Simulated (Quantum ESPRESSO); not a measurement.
# CuPd under changes of volume

One of the cells (13.961 Å³/atom); the others are scaled copies at fixed shape and fractional positions:

```
Pd Cu
1.0
     1.51733   -2.19697    0.00000
     1.51733    2.19697    0.00000
     0.00000    0.00000    4.18800
Pd Cu
1 1
Direct
  0.50000 0.50000 0.50000
  0.00000 0.00000 0.00000
```

The cell comes from a database or a generator and needn't be the stable form of this composition.

```yaml
Program: Quantum ESPRESSO 7.5
Functional: LDA
Potentials_or_basis: GBRV 1.5 LDA
Cutoff: 762 eV
Density_cutoff: 6095 eV
k_mesh: 11 × 11 × 7
Occupations: fermi-dirac, width 0.05 eV
Spin: no spin polarisation
```

| volume (Å³/atom) | energy over the lowest point (meV/atom) | pressure (GPa) |
| --- | --- | --- |
| 13.123 | 0.00 | -4.1 |
| 13.402 | 9.85 | -7.7 |
| 13.682 | 25.58 | -10.9 |
| 13.961 | 46.44 | -13.6 |
| 14.240 | 71.79 | -16.0 |
| 14.519 | 101.01 | -18.0 |
| 14.798 | ? | ? |

Question: What does the run at 14.798 Å³/atom give?

Answer: Energy over the lowest point 133.60 meV/atom; pressure -19.8 GPa.

Worked out: A Birch-Murnaghan fit of order 3 (a polynomial in V^(-2/3)) to the other rows has its minimum at 12.86 Å³/atom, just outside them, with B0 = V·E''(V) = 201 GPa and B' = 5.1 at fixed shape and positions, which overstates the stiffness. It gives 133.66 meV/atom at 14.798 Å³/atom, against the run's 133.60, and -dE/dV = -19.6 GPa, against -19.8.

Energies are extrapolated to zero smearing.

Run times: 7 timed runs behind this (LDA single point; inputs of 2 atoms) took 66 to 81 s of wall time each (median 75 s), on 2 MPI ranks of AMD EPYC (Zen 3). Launch command: `OMP_NUM_THREADS=1 mpirun -n 2 pw.x -nk 2 -in pw.in > pw.out`. The hosts were shared, so the times are rough.
